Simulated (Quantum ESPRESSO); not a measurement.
# Bi2O3 under changes of volume

One of the cells (15.245 Å³/atom); the others are scaled copies at fixed shape and fractional positions:

```
CELL_PARAMETERS angstrom
3.85352 0.00000 0.00000
-1.92676 3.33725 0.00000
0.00000 0.00000 5.92726
ATOMIC_POSITIONS crystal
Bi 0.33333 0.66667 0.24352
Bi 0.66667 0.33333 0.75648
O 0.00000 0.00000 0.00000
O 0.33333 0.66667 0.63152
O 0.66667 0.33333 0.36848
```

Measurements of this composition are mostly on another form, of space group No. 14.

| Item | Value |
| --- | --- |
| Program | Quantum ESPRESSO 7.5 |
| Functional | PBEsol |
| Potentials or basis | PseudoDojo 0.4.1 SR PBEsol standard |
| Cutoff | 1143 eV |
| Density cutoff | 4572 eV |
| k mesh | 8 × 8 × 5 |
| Occupations | fermi-dirac, width 0.05 eV |
| Spin | no spin polarisation |

```csv
volume (Å³/atom),energy over the lowest point (meV/atom),pressure (GPa),gap on the mesh (eV),largest force (eV/Å)
14.330,26.97,10.0,1.27,0.742
14.635,11.46,6.3,1.26,0.534
14.940,2.71,2.9,1.25,0.341
15.245,0.00,-0.1,1.24,0.163
15.550,2.71,-2.8,1.23,0.033
15.855,?,?,?,?
16.160,22.18,-7.3,1.21,0.298
```

Q: What does the run at 15.855 Å³/atom give?

A: Energy over the lowest point 10.28 meV/atom; pressure -5.2 GPa; gap on the mesh 1.22 eV; largest force 0.156 eV/Å.

Worked out: A Birch-Murnaghan fit of order 3 (a polynomial in V^(-2/3)) to the other rows has its minimum at 15.24 Å³/atom with B0 = V·E''(V) = 142 GPa and B' = 4.5 at fixed shape and positions, which overstates the stiffness. It gives 10.27 meV/atom at 15.855 Å³/atom, against the run's 10.28, and -dE/dV = -5.2 GPa, against -5.2. A straight line through the other rows of the gap, of slope -0.499 eV per unit of ln V, gives 1.22 eV, against the run's 1.22.

Energies are extrapolated to zero smearing.

Caveats: spin-orbit coupling is left out, which as a rule narrows the gap of such compounds by several tenths of an eV; an odd mesh through Γ misses points on the zone boundary, where band edges often lie.

Timing: 7 timed runs behind this (PBEsol single point; inputs of 5 atoms) took 32 to 35 s of wall time each (median 34 s), on 2 MPI ranks of AMD EPYC 9R45 (Zen 5). Launch command: `OMP_NUM_THREADS=1 mpirun -n 2 pw.x -nk 2 -in pw.in > pw.out`. The hosts were shared with other jobs.
